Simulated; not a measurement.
# TiO (P6_3/mmc): a series of runs, part 2 of 2

The steps go on from the part before.

## (4) Band structure, PBEsol+U

The input, input.yaml:

```yaml
crystal:
  lattice:
    - [2.8516080131, 0.0, 0.0]
    - [-1.4258040066, 2.469564981, 0.0]
    - [0.0, 0.0, 5.567503]
  atoms:
    - { symbol: Ti, position: [0.6666666667, 0.3333333333, 0.75] }
    - { symbol: Ti, position: [0.3333333333, 0.6666666667, 0.25] }
    - { symbol: O, position: [0.0, 0.0, 0.5] }
    - { symbol: O, position: [0.0, 0.0, 0.0] }
hamiltonian:
  xc: pbesol
  pseudopotentials: { kind: paw }
  hubbard: { sites: [{ species: Ti, l: d, u_eff: 4.0 }] }
kpoints:
  mp_grid: { grid: [11, 11, 5] }
  band_path:
    path:
      - [[0.0, 0.0, 0.0], [0.5, 0.0, 0.0], [0.3333333333, 0.3333333333, 0.0], [0.0, 0.0, 0.0], [0.0, 0.0, 0.5], [0.5, 0.0, 0.5], [0.3333333333, 0.3333333333, 0.5], [0.0, 0.0, 0.5]]
      - [[0.5, 0.0, 0.5], [0.5, 0.0, 0.0]]
      - [[0.3333333333, 0.3333333333, 0.0], [0.3333333333, 0.3333333333, 0.5]]
    npoints: 14
scf:
  occupations: { method: fermi_dirac, width: 0.05 }
  n_extra_bands: 10
output:
  forces: true
  stress: true
  eigenvalues: true
  fatbands: true
  write_density: true
  write_potential: true
  elf: true
  volumetric_format: npy
```

Potentials or basis: built-in PAW.

On the command line:

```
$ dft run input.yaml --threads 2 --pin off --max-ram 5632MiB --backend cpu --events-out ev --progress --plain --runs-dir out
```

What it wrote:

```text
Warning: RAYON_NUM_THREADS=2 ignored (pool sized by the plan → 2); use --threads N
Ti: projections on atomic orbitals take those of the free atom [Ne] 3s2 3p6 3d2 4s2, of charge +0.00 (hamiltonian.pseudopotentials.projection_atoms); the dataset's partial waves leave at most 4.1e-7 of an orbital's norm unspanned inside its sphere
O: projections on atomic orbitals take those of the free atom [He] 2s2 2p4, of charge +0.00 (hamiltonian.pseudopotentials.projection_atoms); the dataset's partial waves leave at most 1.9e-8 of an orbital's norm unspanned inside its sphere
scf.n_extra_bands = 10 over 18 filled bands (N_el = 36.0): the run solves 28 bands
Engine: dft, x86_64-unknown-linux-gnu
Pseudopotentials: kind: paw
[... 65 lines left out ...]
--- Stress (GPa, compression-positive) ---
       -2.378390      -0.000000       0.000000
       -0.000000      -2.378390       0.000000
        0.000000       0.000000      -5.116843
  P = ⅓ Tr σ = -3.2912 GPa (-32.912 kbar)
--- Band table (eV; the first three rows and the last of 48) ---
  k-point 0: bands = ["-41.0714", "-41.0265", "-17.7806", "-17.3119", "-17.0843", "-17.0843", "-17.0704", "-17.0704", "-4.7615", "-3.4429", "7.5142", "11.3252", "11.3252", "11.7690", "11.8720", "11.8720", "14.7238", "16.8939", "17.0270", "17.0270", "18.0671", "18.9337", "18.9337", "18.9733", "18.9733", "20.8856", "20.8856", "23.2340"]
  k-point 1: bands = ["-41.0672", "-41.0310", "-17.7377", "-17.3587", "-17.0829", "-17.0829", "-17.0717", "-17.0717", "-4.6448", "-3.5809", "7.8156", "11.0879", "11.3646", "11.3646", "11.8040", "11.8040", "15.2080", "16.7988", "17.2048", "17.2048", "18.3789", "18.6673", "18.6673", "19.2235", "19.2235", "20.6885", "20.6885", "21.9545"]
  k-point 2: bands = ["-41.0563", "-41.0424", "-17.6238", "-17.4791", "-17.0794", "-17.0794", "-17.0751", "-17.0751", "-4.3321", "-3.9274", "8.6455", "9.8280", "11.4787", "11.4787", "11.6445", "11.6445", "15.9463", "16.4915", "17.6586", "17.6586", "18.2081", "18.2081", "19.2332", "19.6559", "19.6559", "20.2051", "20.2051", "20.4563"]
  k-point 47: bands = ["-40.9229", "-40.9219", "-17.6643", "-17.6305", "-17.5037", "-17.4872", "-17.3163", "-17.3063", "-3.3135", "-3.3067", "8.8423", "8.9571", "9.7090", "10.1308", "10.1707", "10.2649", "16.6166", "16.8572", "18.3564", "18.4222", "19.1293", "19.5039", "19.9564", "20.0537", "20.5543", "20.9120", "25.5053", "25.6247"]
Occupation matrices written to <dir>
```

rho_z.tsv:

```text
# z_ang	rho[e/angstrom^3]
# format = dft-planar-average/11
# lattice	2.851608013	0.000000000	0.000000000
# lattice	-1.425804007	2.469564981	0.000000000
# lattice	0.000000000	0.000000000	5.567503000
# sites	4
# site	22	1.425804007	0.823188327	4.175627250
# site	22	-0.000000000	1.646376654	1.391875750
# site	8	0.000000000	0.000000000	2.783751500
# site	8	0.000000000	0.000000000	0.000000000
0.000000	1.043475e0
0.139188	9.846183e-1
0.278375	8.284828e-1
0.417563	6.385894e-1
0.556750	5.039620e-1
0.695938	4.975658e-1
[... 32 lines left out ...]
5.289128	8.284828e-1
5.428315	9.846183e-1
```

It took 2.7 s on 2 threads of Intel Xeon 6975P-C (Granite Rapids), shared host; peak memory 0.45 GiB.

What came out:

```yaml
Free_energy: -6067.1431 eV
Pressure: -3.3 GPa
Band_gap_on_the_k_mesh: none (metal or under the smearing width)
```

Levels at the corners of the path, in eV from the Fermi level:
| point | band 14 | band 15 | band 16 | band 17 | band 18 | band 19 | band 20 | band 21 | band 22 | band 23 |
| --- | --- | --- | --- | --- | --- | --- | --- | --- | --- | --- |
| Γ | -5.41 | -5.30 | -5.30 | -2.45 | -0.28 | -0.15 | -0.15 | 0.89 | 1.76 | 1.76 |
| M | -6.51 | -5.86 | -5.60 | -2.84 | -0.17 | 1.46 | 1.74 | 2.07 | 2.37 | 2.67 |
| K | -7.55 | -7.55 | -6.19 | -0.40 | -0.40 | 1.23 | 1.31 | 1.31 | 2.55 | 2.99 |
| Γ | -5.41 | -5.30 | -5.30 | -2.45 | -0.28 | -0.15 | -0.15 | 0.89 | 1.76 | 1.76 |
| A | -5.62 | -5.62 | -5.62 | -0.93 | -0.93 | 0.76 | 0.76 | 0.76 | 0.76 | 2.63 |
| L | -7.33 | -6.08 | -6.08 | -1.48 | -1.48 | 1.97 | 1.97 | 2.50 | 2.50 | 2.55 |
| H | -7.20 | -7.06 | -7.06 | -0.31 | -0.31 | 1.13 | 1.13 | 2.14 | 2.14 | 2.77 |
| A | -5.62 | -5.62 | -5.62 | -0.93 | -0.93 | 0.76 | 0.76 | 0.76 | 0.76 | 2.63 |
| L | -7.33 | -6.08 | -6.08 | -1.48 | -1.48 | 1.97 | 1.97 | 2.50 | 2.50 | 2.55 |
| M | -6.51 | -5.86 | -5.60 | -2.84 | -0.17 | 1.46 | 1.74 | 2.07 | 2.37 | 2.67 |
| K | -7.55 | -7.55 | -6.19 | -0.40 | -0.40 | 1.23 | 1.31 | 1.31 | 2.55 | 2.99 |
| H | -7.20 | -7.06 | -7.06 | -0.31 | -0.31 | 1.13 | 1.13 | 2.14 | 2.14 | 2.77 |

Eigenvalues of the final occupation matrices:
| site | spin | trace | eigenvalues |
| --- | --- | --- | --- |
| site 1 | 1 | 1.38 | 0.13 0.13 0.33 0.33 0.47 |
| site 2 | 1 | 1.38 | 0.13 0.13 0.33 0.33 0.47 |

Caveat: the pressure holds a Pulay correction of +0.7 GPa for the finite cutoff; U without spin polarisation on a metal has little footing; the PAW data sets come from PBE, with cores solved anew for the run's functional, which leaves a small shift of forces and pressure.

## (5) Band structure, PBEsol+U

input.yaml, as its differences from that of step 4:

```diff
@@ -13,3 +13,3 @@
   pseudopotentials: { kind: paw }
-  hubbard: { sites: [{ species: Ti, l: d, u_eff: 4.0 }] }
+  hubbard: { sites: [{ species: Ti, l: d, u_eff: 5.0 }] }
 kpoints:
@@ -29,6 +29,2 @@
   eigenvalues: true
-  fatbands: true
-  write_density: true
-  write_potential: true
-  elf: true
-  volumetric_format: npy
+  fatbands: false
```

Potentials or basis: built-in PAW.

On the command line:

```
$ dft run input.yaml --threads 2 --pin off --max-ram 5632MiB --backend cpu --events-out ev --progress --plain --runs-dir out
```

What it wrote:

```text
Warning: RAYON_NUM_THREADS=2 ignored (pool sized by the plan → 2); use --threads N
Ti: projections on atomic orbitals take those of the free atom [Ne] 3s2 3p6 3d2 4s2, of charge +0.00 (hamiltonian.pseudopotentials.projection_atoms); the dataset's partial waves leave at most 4.1e-7 of an orbital's norm unspanned inside its sphere
O: projections on atomic orbitals take those of the free atom [He] 2s2 2p4, of charge +0.00 (hamiltonian.pseudopotentials.projection_atoms); the dataset's partial waves leave at most 1.9e-8 of an orbital's norm unspanned inside its sphere
scf.n_extra_bands = 10 over 18 filled bands (N_el = 36.0): the run solves 28 bands
[... 7 set-up lines as earlier in the session ...]
Crystal: 4 atoms, lattice volume = 39.208 Å³
Basis set: ecut = 420 eV, 799 PW (Γ), exchange–correlation on 40×40×80 points (8 copies of the dense FFT grid, shifted against one another)
Bands: 28, of which v1, the nominal top of the filled ones, is band 18 counted from 1 (17 counted from 0)
[... 2 set-up lines as earlier in the session ...]
k-points: 48 of 605
[... 10 set-up lines as earlier in the session ...]
SCF iter   1: F=—  HF=-6064.670261 eV  |F-HF|=—  |Δ(HF+E_count)|=         —  Δρ=8.19e-2  dr2=2.02e0  ethr=3.10e-3  ⟨swp⟩=4.9  Hψ=4816  notcnv=0  defer=1
preconditioner: auto → Kerker (q_TF=auto, 2.690 Å⁻¹)  [metal: Δε(μ)=0.097 eV  Ē_g=11.115 eV  σ=0.050 eV  W_gap=0.45  n_scr=10 (ndim 8)  ℏωp=26.5 eV  f_vac=0.000  D(μ)=0.84/eV (n_scr^D=2)]
SCF iter   2: F=—  HF=-6065.013584 eV  |F-HF|=—  |Δ(HF+E_count)|=   3.43e-1  Δρ=3.25e-2  dr2=3.28e-1  ethr=3.10e-3  ⟨swp⟩=2.2  Hψ=2388  notcnv=0  defer=69
SCF iter   3: F=—  HF=-6065.260746 eV  |F-HF|=—  |Δ(HF+E_count)|=   2.47e-1  Δρ=1.81e-2  dr2=1.10e-1  ethr=9.12e-4  ⟨swp⟩=2.0  Hψ=1731  notcnv=0  defer=69
SCF iter   4: F=—  HF=-6065.297639 eV  |F-HF|=—  |Δ(HF+E_count)|=   3.69e-2  Δρ=8.69e-3  dr2=1.12e-2  ethr=3.06e-4  ⟨swp⟩=2.0  Hψ=2131  notcnv=0  defer=71
SCF iter   5: F=—  HF=-6065.338867 eV  |F-HF|=—  |Δ(HF+E_count)|=   4.12e-2  Δρ=5.18e-3  dr2=6.71e-3  ethr=3.11e-5  ⟨swp⟩=2.0  Hψ=2546  notcnv=0  defer=71
SCF iter   6: F=—  HF=-6065.345209 eV  |F-HF|=—  |Δ(HF+E_count)|=   6.34e-3  Δρ=2.21e-3  dr2=1.66e-3  ethr=1.86e-5  ⟨swp⟩=2.0  Hψ=2642  notcnv=0  defer=72
SCF iter   7: F=—  HF=-6065.344834 eV  |F-HF|=—  |Δ(HF+E_count)|=   3.76e-4  Δρ=3.90e-4  dr2=4.80e-5  ethr=4.61e-6  ⟨swp⟩=2.0  Hψ=2522  notcnv=0  defer=72
SCF iter   8: F=—  HF=-6065.344829 eV  |F-HF|=—  |Δ(HF+E_count)|=   4.70e-6  Δρ=7.54e-5  dr2=1.01e-6  ethr=1.33e-7  ⟨swp⟩=2.1  Hψ=2092  notcnv=0  defer=72
SCF iter   9: F=-6065.344830 eV  HF=-6065.344830 eV  |F-HF|=4.29e-8  |Δ(HF+E_count)|=   8.97e-7  Δρ=1.72e-5  dr2=8.98e-8  ethr=2.78e-10  ⟨swp⟩=7.5  Hψ=5426  notcnv=0
SCF 1 converged in 9 iterations: F = -6065.344830 eV  dr2 = 8.98e-8
NSCF: frozen V_eff on 129 k-points
SCF converged after 9 iterations
Free energy (F): -6065.344830 eV
Harris-Foulkes:  -6065.344830 eV  (|F-HF|=4.29e-8)
Internal energy: -6065.341645 eV  (E = F + TS)
E sigma→0 (E₀):  -6065.343238 eV
Entropy (-TS):   -0.003185 eV (-0.796 meV/atom)
Fermi energy:    17.327655 eV
--- Per-component energies (eV) ---
  E_band       = -201.074082
  E_kinetic    = 901.094715
  E_local      = -1811.301820  (includes V_loc(G=0)·N_el)
  E_nonlocal   = 114.816686
  E_hartree    = 718.277270
  E_xc         = -342.285278
  E_vxc        = -434.408519  (∫ρ·V_xc dr)
  E_hubbard    = 8.819630  (on-site DFT+U / exact-exchange correction)
  E_vhub       = 3.933897  (the Hubbard potential's part of the band-sum identity)
  E_paw        = -2349.700869  (= ΣΔE_a)
  E_vpaw       = -411.773916  (= ΣTr[D̂ρ^β])
  E_aug_tail   = 0.005079  (compensation charges beyond the density's cutoff)
  E_ewald      = -3305.416402
  E_core_change = 0.349344  (= ΣΔE_core)
  E_smearing   = -0.003185  (= −TS)
  E_closure    = -0.000000  (closes the sum)
  Σ components = -6065.344830   (vs F -6065.344830, Δ=0.00e0)
--- Forces (eV/Å), atoms counted from 1 ---
  atom   1  Ti     0.00000000     0.00000000     0.00000000
  atom   2  Ti    -0.00000000    -0.00000000     0.00000000
  atom   3  O      0.00000000    -0.00000000    -0.00000000
  atom   4  O     -0.00000000     0.00000000     0.00000000
  max |Σ_I F_I| component: 4.63e-18 eV/Å
--- Stress (GPa, compression-positive) ---
        1.388599      -0.000000       0.000000
       -0.000000       1.388599       0.000000
        0.000000       0.000000      -4.569861
  P = ⅓ Tr σ = -0.5976 GPa (-5.976 kbar)
--- Band table (eV; the first three rows and the last of 48) ---
  k-point 0: bands = ["-41.1097", "-41.0693", "-17.6935", "-17.2236", "-17.1833", "-17.1833", "-17.1695", "-17.1695", "-4.6854", "-3.3531", "7.4968", "11.4445", "11.4445", "11.8448", "11.9958", "11.9958", "14.5106", "16.7431", "17.2271", "17.2271", "18.0629", "19.1414", "19.1414", "19.3532", "19.3532", "21.2703", "21.2703", "23.2942"]
  k-point 1: bands = ["-41.1057", "-41.0730", "-17.6507", "-17.2707", "-17.1819", "-17.1819", "-17.1708", "-17.1708", "-4.5676", "-3.4928", "7.7998", "11.1257", "11.4848", "11.4848", "11.9280", "11.9280", "15.0264", "16.6470", "17.4035", "17.4035", "18.3804", "18.8843", "18.8843", "19.5933", "19.5933", "21.0739", "21.0739", "21.9814"]
  k-point 2: bands = ["-41.0954", "-41.0829", "-17.5367", "-17.3916", "-17.1785", "-17.1785", "-17.1742", "-17.1742", "-4.2519", "-3.8431", "8.6372", "9.8351", "11.6009", "11.6009", "11.7683", "11.7683", "15.7840", "16.3362", "17.8553", "17.8553", "18.4081", "18.4081", "19.2445", "20.0409", "20.0409", "20.4745", "20.5921", "20.5921"]
  k-point 47: bands = ["-40.9604", "-40.9594", "-17.7546", "-17.7209", "-17.5872", "-17.5730", "-17.2426", "-17.2318", "-3.1950", "-3.1900", "8.9501", "9.0799", "9.8098", "10.2323", "10.2557", "10.3788", "16.7590", "17.0248", "18.2007", "18.2981", "19.3209", "19.7440", "20.3024", "20.3896", "20.8501", "21.2461", "25.4605", "25.5817"]
Occupation matrices written to <dir>
```

bands.tsv:

```text
# k_distance	band_0	band_1	band_2	band_3	band_4	band_5	band_6	band_7	band_8	band_9	band_10	band_11	band_12	band_13	band_14	band_15	band_16	band_17	band_18	band_19	band_20	band_21	band_22	band_23	band_24	band_25	band_26	band_27
[... 148 lines left out ...]
8.603529	-58.286763	-58.286763	-35.031804	-35.015417	-34.960346	-34.960346	-34.561444	-34.561444	-20.510162	-20.510145	-8.303479	-8.303479	-7.338327	-7.138612	-7.135806	-7.135806	-0.273553	-0.273553	0.804110	0.804110	2.104659	2.276807	2.960739	2.960739	3.692239	3.837238	8.310746	8.310746
8.643834	-58.286738	-58.286738	-35.023595	-35.023595	-34.960550	-34.960550	-34.561248	-34.561248	-20.510048	-20.510048	-8.306388	-8.306388	-7.239847	-7.239847	-7.132125	-7.132125	-0.271793	-0.271793	0.801336	0.801336	2.192578	2.192578	2.958057	2.958057	3.763603	3.763603	8.311664	8.311664
```

Wall time 2.3 s (2 threads of Intel Xeon 6975P-C (Granite Rapids), shared host); peak memory 0.42 GiB.

What came out:

* Free energy: -6065.3448 eV
* Pressure: -0.6 GPa
* Band gap on the k mesh: none (metal or under the smearing width)

Levels at the corners of the path, in eV from the Fermi level:
```csv
point,band 16,band 17,band 18,band 19,band 20,band 21
Γ,-5.33,-2.82,-0.58,-0.10,-0.10,0.74
M,-5.67,-2.96,-0.31,1.52,1.67,1.88
K,-6.21,-0.39,-0.39,1.01,1.01,1.26
Γ,-5.33,-2.82,-0.58,-0.10,-0.10,0.74
A,-5.65,-1.24,-1.24,0.80,0.80,0.80
L,-6.11,-1.62,-1.62,1.78,1.78,2.57
H,-7.13,-0.27,-0.27,0.80,0.80,2.19
A,-5.65,-1.24,-1.24,0.80,0.80,0.80
L,-6.11,-1.62,-1.62,1.78,1.78,2.57
M,-5.67,-2.96,-0.31,1.52,1.67,1.88
K,-6.21,-0.39,-0.39,1.01,1.01,1.26
H,-7.13,-0.27,-0.27,0.80,0.80,2.19
```

Eigenvalues of the final occupation matrices:
| site | spin | trace | eigenvalues |
| --- | --- | --- | --- |
| site 1 | 1 | 1.37 | 0.12 0.12 0.30 0.30 0.53 |
| site 2 | 1 | 1.37 | 0.12 0.12 0.30 0.30 0.53 |

Caveat: the pressure holds a Pulay correction of +0.7 GPa for the finite cutoff; U without spin polarisation on a metal has little footing; the PAW data sets come from PBE, with cores solved anew for the run's functional, which leaves a small shift of forces and pressure.

## (6) The runs side by side

```csv
U,gap on the mesh (eV),pressure (GPa)
Ti d U = 2 eV,none,-6.9
Ti d U = 3 eV,none,-5.2
Ti d U = 4 eV,none,-3.3
Ti d U = 5 eV,none,-0.6
```

Alike in all rows: task band structure; level PBEsol+U; potentials or basis built-in PAW; no spin polarisation; cell as given; k mesh 11 × 11 × 5; cutoff (eV) 420; smearing fermi-dirac 0.05 eV.

Every run on the cell as given and a fine mesh finds a metal.

Caveats: U without spin polarisation on a metal has little footing; the PAW data sets come from PBE, with cores solved anew for the run's functional, which leaves a small shift of forces and pressure.

Absolute energies hang on the potentials; compare differences alone.
